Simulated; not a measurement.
# Nb2O5 (C2/m): settings compared, part 2 of 2

Earlier steps stand in the parts before.

## Step 4: Relaxation of cell and atoms, RPBE+D4

Contents of input.yaml:

```yaml
crystal:
  lattice:
    - [6.50374274, -1.9294121456, 0.0]
    - [6.50374274, 1.9294121456, 0.0]
    - [-0.0588419204, 0.0, 4.0181868313]
  atoms:
    - { symbol: Nb, position: [0.14652102, 0.14652102, 0.06806072] }
    - { symbol: Nb, position: [0.85347898, 0.85347898, 0.93193928] }
    - { symbol: O, position: [0.31489838, 0.31489838, 0.99456797] }
    - { symbol: O, position: [0.68510162, 0.68510162, 0.00543203] }
    - { symbol: O, position: [0.0, 0.0, 0.0] }
    - { symbol: O, position: [0.149038, 0.149038, 0.51562655] }
    - { symbol: O, position: [0.850962, 0.850962, 0.48437345] }
hamiltonian:
  xc: rpbe
  pseudopotentials: { kind: paw }
  dispersion: d4
kpoints:
  mp_grid: { grid: [7, 7, 7] }
scf:
  occupations: { method: fermi_dirac, width: 0.05 }
output:
  forces: true
  stress: true
  eigenvalues: true
relax:
  f_tol: 0.01
  max_steps: 40
  cell: { stress_tol: 0.05 }
```

Potentials or basis: built-in PAW.

Started as:

```sh
$ dft run input.yaml --threads 4 --pin off --max-ram 11264MiB --backend cpu --events-out ev --progress --plain --runs-dir out
```

The program printed:

```text
Warning: RAYON_NUM_THREADS=4 ignored (pool sized by the plan → 4); use --threads N
Engine: dft, aarch64-unknown-linux-gnu
Pseudopotentials: kind: paw
Pseudopotential: Nb, paw, valence charge 13, recommended cutoff 420 eV (normal), Nb.paw
Pseudopotential: O, paw, valence charge 6, recommended cutoff 420 eV (normal), O.paw
Functional definition: RPBE
  parameter kappa = 0.804
  parameter beta = 0.06672455060314922
  exchange = rpbe_x(kappa = kappa, mu = beta*pi^2/3)
  correlation = pbe_c(beta = beta)
Crystal: 7 atoms, lattice volume = 100.844 Å³
Basis set: ecut = 420 eV, 1981 PW (Γ), exchange–correlation on 96×96×54 points (8 copies of the dense FFT grid, shifted against one another)
Bands: 35, of which v1, the nominal top of the filled ones, is band 28 counted from 1 (27 counted from 0)
Symmetry: 4 space group operations
Space group: C2/m (ITA 12), of the structure as read, at distance tolerance 4.7e-5 Å
k-points: 100 of 343
Non-local potential: Nb, projectors of the file, l = 0: 3, l = 1: 2, l = 2: 2, l = 3: 1
Non-local potential: O, projectors of the file, l = 0: 2, l = 1: 2, l = 2: 1
PAW form: soft (Blöchl's): semilocal exchange-correlation on the pseudo side does not see the compensation charge
PAW frozen core: Nb, regenerated for the run's functional, and the local potential with it (the file was generated under x = pbe(κ = 0.804, μ = 0.2195149727645171), c = pbe(β = 0.06672455060314922))
PAW frozen core: O, regenerated for the run's functional, and the local potential with it (the file was generated under x = pbe(κ = 0.804, μ = 0.2195149727645171), c = pbe(β = 0.06672455060314922))
PAW one-centre angular grid: Nb, 590 points (default); XC on 64 Gauss nodes
PAW one-centre angular grid: O, 110 points (default); XC on 64 Gauss nodes
Initial density: superposition of atomic densities (neutral atoms: chi_scale 0, normalization atom), corrected by the library's trained network
Initial wavefunctions: pseudopotential atomic-orbital guess
Functional: x = rpbe, c = pbe(β = 0.06672455060314922)
[... 121 lines left out ...]
  E_hartree    = 1709.871653
  E_xc         = -722.155793
  E_vxc        = -896.418238  (∫ρ·V_xc dr)
  E_paw        = -6954.030700  (= ΣΔE_a)
  E_vpaw       = -385.364830  (= ΣTr[D̂ρ^β])
  E_aug_tail   = 0.012112  (compensation charges beyond the density's cutoff)
  E_ewald      = -3384.272226
  E_disp       = -2.465461  (pairwise vdW)
  E_core_change = -0.276363  (= ΣΔE_core)
  E_smearing   = -0.000000  (= −TS)
  E_closure    = -0.000000  (closes the sum)
  Σ components = -11973.168507   (vs F -11973.168507, Δ=0.00e0)
--- Forces (eV/Å), atoms counted from 1 ---
  atom   1  Nb     0.00535715     0.00000000     0.00232538
  atom   2  Nb    -0.00535715    -0.00000000    -0.00232538
  atom   3  O     -0.00081256    -0.00000000    -0.00024816
  atom   4  O      0.00081256     0.00000000     0.00024816
  atom   5  O      0.00000000     0.00000000     0.00000000
  atom   6  O      0.00007021     0.00000000    -0.00240358
  atom   7  O     -0.00007021    -0.00000000     0.00240358
  max |Σ_I F_I| component: 1.08e-19 eV/Å
--- Stress (GPa, compression-positive) ---
        0.019902       0.000000       0.002379
        0.000000       0.000023       0.000000
        0.002379       0.000000      -0.020298
  P = ⅓ Tr σ = -0.0001 GPa (-0.001 kbar)
--- Band table (eV; the first three rows and the last of 100) ---
  k-point 0: bands = ["-48.4154", "-48.3933", "-24.7915", "-24.6352", "-24.6244", "-24.5428", "-24.4744", "-24.4696", "-11.4763", "-10.9106", "-10.2314", "-10.1465", "-10.0957", "1.8402", "1.9200", "1.9914", "3.5534", "3.5753", "4.0599", "4.3243", "4.3671", "4.5965", "4.8414", "4.9175", "5.0988", "5.2377", "5.3881", "5.5623", "8.9290", "9.3698", "9.6310", "10.8167", "11.0397", "11.6153", "11.9515"]
  k-point 1: bands = ["-48.4150", "-48.3930", "-24.7906", "-24.6577", "-24.6457", "-24.5420", "-24.4737", "-24.4695", "-11.4566", "-10.9048", "-10.2183", "-10.0032", "-9.9222", "1.8201", "1.9046", "1.9610", "3.0654", "3.5672", "3.6196", "4.1555", "4.2538", "4.4848", "4.6954", "4.9235", "5.0086", "5.0437", "5.1931", "5.4968", "9.1930", "9.6952", "9.9622", "10.9635", "11.1356", "11.6292", "12.2913"]
  k-point 2: bands = ["-48.4142", "-48.3923", "-24.7887", "-24.7078", "-24.6930", "-24.5401", "-24.4721", "-24.4689", "-11.4215", "-10.8945", "-10.2100", "-9.6206", "-9.5040", "1.6622", "1.8675", "1.8843", "2.4352", "2.5976", "3.0456", "3.5034", "3.8813", "4.3019", "4.4644", "4.6161", "4.8261", "5.1088", "5.1760", "5.8171", "9.6540", "10.3917", "10.6680", "11.4123", "11.4372", "11.6908", "12.9029"]
  k-point 99: bands = ["-48.4097", "-48.3940", "-24.7533", "-24.7457", "-24.6622", "-24.6156", "-24.5467", "-24.4858", "-11.1087", "-10.8003", "-10.2716", "-9.2468", "-9.1459", "1.0361", "1.2706", "1.5697", "1.6656", "2.5234", "2.8162", "3.0300", "3.8124", "3.9077", "4.3755", "4.4328", "4.6564", "5.3792", "5.6111", "6.1404", "9.5392", "10.7171", "11.0197", "11.3353", "11.4424", "12.0054", "12.2585"]
--- Relaxed structure (7 steps of the walk, 7 accepted, 2 SCFs on fresh bases) ---
  F+E_penalty+E_count = -11973.16850666 eV   max|allowed force component| = 5.357e-3 eV/Å   (the final SCF, on the basis selected at the relaxed cell)
  cell:  # Å, volume = 99.3032 Å³
    - [6.457374357618221, -1.9144850418966541, -0.003316826048700312]
    - [6.457374357618221, 1.9144850418966541, -0.003316826048700312]
    - [-0.06047163155389091, 0.0, 4.016322707730524]
  atoms:
    - { symbol: Nb, position: [0.14640880783244298, 0.14640880783244298, 0.07126011323283424] }
    - { symbol: Nb, position: [0.8535911921675569, 0.8535911921675569, 0.9287398867671659] }
    - { symbol: O, position: [0.3157086232042061, 0.3157086232042061, 0.9960256358081063] }
    - { symbol: O, position: [0.6842913767957941, 0.6842913767957941, 0.00397436419189357] }
    - { symbol: O, position: [9.46625168559744e-22, 9.46625168559744e-22, -5.3964746688233684e-20] }
    - { symbol: O, position: [0.14930385137512933, 0.14930385137512933, 0.5126508654904447] }
    - { symbol: O, position: [0.8506961486248708, 0.8506961486248708, 0.48734913450955536] }
```

It took 57 s on 4 threads of Arm Neoverse V1, shared host; peak memory 0.61 GiB.

What came out:

| Item | Value |
| --- | --- |
| Free energy | -11973.1685 eV |
| Relaxed volume | 14.19 Å³/atom |
| Relaxed cell | a = 6.735 Å, b = 6.735 Å, c = 4.017 Å, α = 90.86°, β = 90.86°, γ = 33.03° |
| Space group after relaxing (to 0.05 Å) | C2/m (No. 12) |
| Energy gained by relaxing | 4.5 meV/atom |
| Ionic steps | 9 |
| Pressure after relaxing | 0.0 GPa |
| Largest force after relaxing | 0.006 eV/Å |
| Band gap on the k mesh | 2.48 eV, indirect (least direct gap 3.06 eV) |

Forces on the atoms (eV/Å):
```
Nb   0.005  0.000  0.002
Nb  -0.005  0.000 -0.002
O   -0.001  0.000  0.000
O    0.001  0.000  0.000
O    0.000  0.000  0.000
O    0.000  0.000 -0.002
O    0.000  0.000  0.002
```

Step by step:
| step | energy change (eV) | largest force (eV/Å) | volume (Å³) |
| --- | --- | --- | --- |
| 1 | 0.0000 | 0.6290 | 100.84 |
| 2 | -0.0336 | 0.1752 | 98.94 |
| 3 | -0.0347 | 0.1179 | 99.06 |
| 4 | -0.0356 | 0.0279 | 99.27 |
| 5 | -0.0357 | 0.0248 | 99.33 |
| 6 | -0.0357 | 0.0036 | 99.36 |
| 7 | -0.0314 | 0.0035 | 99.36 |
| 8 | -0.0316 | 0.0058 | 99.30 |
| 9 | -0.0315 | 0.0058 | 99.30 |

Final structure:
```
Nb O
1.0
     6.45737   -1.91449   -0.00332
     6.45737    1.91449   -0.00332
    -0.06047    0.00000    4.01632
Nb O
2 5
Direct
  0.14641 0.14641 0.07126
  0.85359 0.85359 0.92874
  0.31571 0.31571 0.99603
  0.68429 0.68429 0.00397
  0.00000 0.00000 0.00000
  0.14930 0.14930 0.51265
  0.85070 0.85070 0.48735
```

Levels at points of the mesh, in eV from the valence-band top:
```tsv
k point	band 25	band 26	band 27	band 28	band 29	band 30	band 31	band 32
(0.00, 0.00, 0.00)	-1.14	-1.00	-0.85	-0.68	2.69	3.13	3.39	4.58
```

Caveat: odd divisions of the mesh miss points on the zone boundary, where band edges often lie, so the gap on the mesh can be too wide; the plane-wave basis is chosen anew once the cell has moved, so the energies of steps on either side of that aren't comparable; the pressure holds a Pulay correction of +0.5 GPa for the finite cutoff; the PAW data sets come from PBE, with cores solved anew for the run's functional, which leaves a small shift of forces and pressure.

## Step 5: Relaxation of cell and atoms, BLYP+D4

input.yaml: that of step 4 with these lines changed.

```diff
@@ -14,3 +14,3 @@
 hamiltonian:
-  xc: rpbe
+  xc: blyp
   pseudopotentials: { kind: paw }
```

Started as:

```sh
$ dft run input.yaml --threads 4 --pin off --max-ram 11264MiB --backend cpu --events-out ev --progress --plain --runs-dir out
```

It took 57 s on 4 threads of Arm Neoverse V1, shared host; peak memory 0.61 GiB.

It converged, with:

* Free energy: -11986.6191 eV
* Relaxed volume: 14.28 Å³/atom
* Relaxed cell: a = 6.794 Å, b = 6.794 Å, c = 3.996 Å, α = 90.62°, β = 90.62°, γ = 32.82°
* Space group after relaxing (to 0.05 Å): C2/m (No. 12)
* Energy gained by relaxing: 1.5 meV/atom
* Ionic steps: 9
* Pressure after relaxing: 0.0 GPa
* Band gap on the k mesh: 2.33 eV, indirect (least direct gap 2.90 eV)

Step by step:
```
step  energy change (eV)  largest force (eV/Å)  volume (Å³)
   1              0.0000                0.2995       100.84
   2             -0.0127                0.0841       100.04
   3             -0.0135                0.0342       100.04
   4             -0.0138                0.0231       100.06
   5             -0.0139                0.0143       100.05
   6             -0.0140                0.0031       100.03
   7             -0.0107                0.0034       100.03
   8             -0.0109                0.0003        99.99
   9             -0.0107                0.0003        99.99
```

Final structure:
```cif
data_structure
_symmetry_space_group_name_H-M 'P 1'
_symmetry_Int_Tables_number 1
_cell_length_a 6.7943
_cell_length_b 6.7943
_cell_length_c 3.9961
_cell_angle_alpha 90.624
_cell_angle_beta 90.624
_cell_angle_gamma 32.823
_cell_volume 99.99
loop_
_atom_site_label
_atom_site_type_symbol
_atom_site_fract_x
_atom_site_fract_y
_atom_site_fract_z
_atom_site_occupancy
Nb1 Nb 0.14567 0.14567 0.06371 1
Nb2 Nb 0.85433 0.85433 0.93629 1
O1 O 0.31561 0.31561 0.99670 1
O2 O 0.68439 0.68439 0.00330 1
O3 O 0.00000 0.00000 0.00000 1
O4 O 0.14818 0.14818 0.51215 1
O5 O 0.85182 0.85182 0.48785 1
```

Levels at points of the mesh, in eV from the valence-band top:
```tsv
k point	band 24	band 25	band 26	band 27	band 28	band 29	band 30	band 31	band 32	band 33
(0.00, 0.00, 0.00)	-1.32	-1.10	-0.97	-0.87	-0.68	2.54	2.87	3.09	4.33	4.54
```

Caveat: odd divisions of the mesh miss points on the zone boundary, where band edges often lie, so the gap on the mesh can be too wide; the plane-wave basis is chosen anew once the cell has moved, so the energies of steps on either side of that aren't comparable; the pressure holds a Pulay correction of +0.7 GPa for the finite cutoff; the PAW data sets come from PBE, with cores solved anew for the run's functional, which leaves a small shift of forces and pressure.

## Step 6: Single point, PBE

input.yaml: that of step 5 with these lines changed.

```diff
@@ -14,5 +14,4 @@
 hamiltonian:
-  xc: blyp
+  xc: pbe
   pseudopotentials: { kind: paw }
-  dispersion: d4
 kpoints:
@@ -20,3 +19,3 @@
 scf:
-  occupations: { method: fermi_dirac, width: 0.05 }
+  occupations: { method: gaussian, width: 0.015 }
 output:
@@ -25,5 +24 @@
   eigenvalues: true
-relax:
-  f_tol: 0.01
-  max_steps: 40
-  cell: { stress_tol: 0.05 }
```

Potentials or basis: built-in PAW.

Started as:

```sh
$ dft run input.yaml --threads 4 --pin off --max-ram 11264MiB --backend cpu --events-out ev --progress --plain --runs-dir out
```

The program printed:

```text
Warning: RAYON_NUM_THREADS=4 ignored (pool sized by the plan → 4); use --threads N
[... 4 set-up lines as earlier in the session ...]
Functional definition: PBE
[... 2 set-up lines as earlier in the session ...]
  exchange = pbe_x(kappa = kappa, mu = beta*pi^2/3)
[... 1 set-up line as earlier in the session ...]
Crystal: 7 atoms, lattice volume = 100.844 Å³
Basis set: ecut = 420 eV, 1981 PW (Γ), exchange–correlation on 96×96×54 points (8 copies of the dense FFT grid, shifted against one another)
Bands: 35, of which v1, the nominal top of the filled ones, is band 28 counted from 1 (27 counted from 0)
[... 2 set-up lines as earlier in the session ...]
k-points: 100 of 343
[... 7 set-up lines as earlier in the session ...]
Functional: x = pbe(κ = 0.804, μ = 0.2195149727645171), c = pbe(β = 0.06672455060314922)
SCF iter   1: F=—  HF=-11948.020797 eV  |F-HF|=—  |Δ(HF+E_count)|=         —  Δρ=4.07e-3  dr2=1.26e-2  ethr=1.77e-3  ⟨swp⟩=6.3  Hψ=14082  notcnv=0
preconditioner: auto → Resta (q_TF=auto, 2.474 Å⁻¹)  ε∞=6.0  [insulator: Δε(μ)=2.235 eV  Ē_g=10.473 eV  σ=0.015 eV  W_gap=1.00  n_scr=28 (ndim 8)  ℏωp=23.4 eV  f_vac=0.167  D(μ)=0.00/eV (n_scr^D=0)  ε∞_Penn≈6.0]
SCF iter   2: F=—  HF=-11948.021111 eV  |F-HF|=—  |Δ(HF+E_count)|=   3.14e-4  Δρ=2.08e-3  dr2=2.62e-3  ethr=2.26e-5  ⟨swp⟩=2.1  Hψ=6621  notcnv=0  defer=127
SCF iter   3: F=—  HF=-11948.021308 eV  |F-HF|=—  |Δ(HF+E_count)|=   1.98e-4  Δρ=1.02e-3  dr2=5.48e-4  ethr=4.67e-6  ⟨swp⟩=2.0  Hψ=5491  notcnv=0  defer=27
automatic band count: iteration 3 solves 34 bands in place of 35: the levels show a gap, and the empty bands left out lie too high to hold charge; the band table lists the bands solved (type scf.n_extra_bands for more)
SCF iter   4: F=—  HF=-11948.021656 eV  |F-HF|=—  |Δ(HF+E_count)|=   3.47e-4  Δρ=4.20e-4  dr2=1.38e-4  ethr=9.79e-7  ⟨swp⟩=2.7  Hψ=5770  notcnv=0  defer=27
SCF iter   5: F=—  HF=-11948.021713 eV  |F-HF|=—  |Δ(HF+E_count)|=   5.78e-5  Δρ=1.27e-4  dr2=1.38e-5  ethr=2.47e-7  ⟨swp⟩=2.0  Hψ=5069  notcnv=0  defer=27
SCF iter   6: F=—  HF=-11948.021455 eV  |F-HF|=—  |Δ(HF+E_count)|=   2.58e-4  Δρ=3.57e-5  dr2=1.36e-6  ethr=2.46e-8  ⟨swp⟩=2.1  Hψ=5794  notcnv=0  defer=27
SCF iter   7: F=—  HF=-11948.021457 eV  |F-HF|=—  |Δ(HF+E_count)|=   1.82e-6  Δρ=2.36e-5  dr2=4.88e-7  ethr=2.42e-9  ⟨swp⟩=2.0  Hψ=5368  notcnv=0  defer=27
SCF iter   8: F=-11948.021457 eV  HF=-11948.021457 eV  |F-HF|=2.87e-8  |Δ(HF+E_count)|=   6.80e-8  Δρ=7.05e-6  dr2=5.13e-8  ethr=1.79e-10  ⟨swp⟩=3.9  Hψ=13576  notcnv=0
SCF 1 converged in 8 iterations: F = -11948.021457 eV  dr2 = 5.13e-8
SCF converged after 8 iterations
Free energy (F): -11948.021457 eV
Harris-Foulkes:  -11948.021457 eV  (|F-HF|=2.87e-8)
Internal energy: -11948.021457 eV  (E = F + TS)
E sigma→0 (E₀):  -11948.021457 eV
Fermi energy:    7.091750 eV
--- Per-component energies (eV) ---
  E_band       = -499.351908
  E_kinetic    = 1657.098348
  E_local      = -4769.440049  (includes V_loc(G=0)·N_el)
  E_nonlocal   = 468.936633
  E_hartree    = 1713.076278
  E_xc         = -717.759254
  E_vxc        = -893.167021  (∫ρ·V_xc dr)
  E_paw        = -6933.370546  (= ΣΔE_a)
  E_vpaw       = -388.942104  (= ΣTr[D̂ρ^β])
  E_aug_tail   = 0.012213  (compensation charges beyond the density's cutoff)
  E_ewald      = -3366.575079
  E_smearing   = -0.000000  (= −TS)
  E_closure    = -0.000000  (closes the sum)
  Σ components = -11948.021457   (vs F -11948.021457, Δ=0.00e0)
--- Forces (eV/Å), atoms counted from 1 ---
  atom   1  Nb    -0.07891588     0.00000000     0.32559435
  atom   2  Nb     0.07891588     0.00000000    -0.32559435
  atom   3  O      0.07290458     0.00000000    -0.04381703
  atom   4  O     -0.07290458     0.00000000     0.04381703
  atom   5  O      0.00000000     0.00000000     0.00000000
  atom   6  O     -0.06204123     0.00000000    -0.52371946
  atom   7  O      0.06204123     0.00000000     0.52371946
  max |Σ_I F_I| component: 1.39e-17 eV/Å
--- Stress (GPa, compression-positive) ---
       -1.755375       0.000000       0.015375
        0.000000      -1.563565       0.000000
        0.015374       0.000000      -3.046581
  P = ⅓ Tr σ = -2.1218 GPa (-21.218 kbar)
--- Band table (eV; the first three rows and the last of 100) ---
  k-point 0: bands = ["-48.8240", "-48.8036", "-25.1658", "-24.9709", "-24.9580", "-24.9370", "-24.8715", "-24.8653", "-11.6803", "-11.0919", "-10.4520", "-10.3769", "-10.3336", "1.5265", "1.5618", "1.6705", "3.2480", "3.2754", "3.7505", "3.9927", "4.1462", "4.2836", "4.5884", "4.6249", "4.8721", "4.9643", "5.1133", "5.2752", "8.4508", "8.7837", "9.0736", "10.2906", "10.4584", "11.0843"]
  k-point 1: bands = ["-48.8237", "-48.8033", "-25.1648", "-24.9927", "-24.9791", "-24.9361", "-24.8708", "-24.8655", "-11.6598", "-11.0858", "-10.4358", "-10.2361", "-10.1589", "1.5108", "1.5517", "1.6449", "2.7639", "3.2704", "3.3135", "3.8397", "3.9943", "4.1254", "4.4732", "4.6622", "4.7203", "4.7496", "4.8689", "5.2036", "8.7451", "9.1407", "9.4277", "10.4437", "10.5503", "11.0957"]
  k-point 2: bands = ["-48.8229", "-48.8026", "-25.1629", "-25.0415", "-25.0259", "-24.9343", "-24.8692", "-24.8651", "-11.6236", "-11.0751", "-10.4267", "-9.8512", "-9.7370", "1.3748", "1.5268", "1.5766", "2.1072", "2.2947", "2.6868", "3.2260", "3.6118", "3.9656", "4.1794", "4.3171", "4.4648", "4.8159", "4.8228", "5.5383", "9.2437", "9.8930", "10.1701", "10.8552", "10.9062", "11.1482"]
  k-point 99: bands = ["-48.8189", "-48.8041", "-25.0919", "-25.0872", "-25.0339", "-24.9997", "-24.9355", "-24.8810", "-11.3205", "-10.9900", "-10.4895", "-9.4733", "-9.3753", "0.7496", "0.9692", "1.2470", "1.3347", "2.2347", "2.4633", "2.7621", "3.5121", "3.5667", "3.9968", "4.0778", "4.3159", "5.0762", "5.3053", "5.8513", "9.0815", "10.2485", "10.5616", "10.8228", "10.9426", "11.4891"]
```

Wall time 5.8 s (4 threads of Arm Neoverse V1, shared host); peak memory 0.57 GiB.

What came out:

* Free energy: -11948.0215 eV
* Pressure: -2.1 GPa
* Largest force: 0.527 eV/Å
* Band gap on the k mesh: 2.27 eV, indirect (least direct gap 2.85 eV)

Forces on the atoms (eV/Å):
```
Nb  -0.079  0.000  0.326
Nb   0.079  0.000 -0.326
O    0.073  0.000 -0.044
O   -0.073  0.000  0.044
O    0.000  0.000  0.000
O   -0.062  0.000 -0.524
O    0.062  0.000  0.524
```

Levels at points of the mesh, in eV from the valence-band top:
```tsv
k point	band 25	band 26	band 27	band 28	band 29	band 30	band 31	band 32
(0.00, 0.00, 0.00)	-1.09	-0.99	-0.85	-0.68	2.49	2.82	3.11	4.33
```

Caveat: odd divisions of the mesh miss points on the zone boundary, where band edges often lie, so the gap on the mesh can be too wide; the pressure holds a Pulay correction of +0.6 GPa for the finite cutoff.

## Step 7: Overview

```csv
task,level,cell,k mesh,smearing,gap on the mesh (eV),pressure (GPa),relaxed volume (Å³/atom),largest force (eV/Å)
relaxation of cell and atoms,BLYP,relaxed,5 × 5 × 5,fermi-dirac 0.05 eV,2.45,0.0,14.72,-
single point,PBE,as given,7 × 7 × 7,gaussian 0.011 eV,2.27,-2.1,-,0.53
relaxation of cell and atoms,RPBE+D4,relaxed,7 × 7 × 7,fermi-dirac 0.05 eV,2.48,0.0,14.19,0.01
relaxation of cell and atoms,BLYP+D4,relaxed,7 × 7 × 7,fermi-dirac 0.05 eV,2.33,0.0,14.28,-
single point,PBE,as given,7 × 7 × 7,gaussian 0.015 eV,2.27,-2.1,-,0.53
```

Alike in all rows: potentials or basis built-in PAW; no spin polarisation; cutoff (eV) 420.

Caveats: odd divisions of the mesh miss points on the zone boundary, where band edges often lie, so the gap on the mesh can be too wide; the plane-wave basis is chosen anew once the cell has moved, so the energies of steps on either side of that aren't comparable (some runs); the PAW data sets come from PBE, with cores solved anew for the run's functional, which leaves a small shift of forces and pressure (some runs).

Total energies depend on the potentials used, so only differences within one code and one set of settings carry meaning.
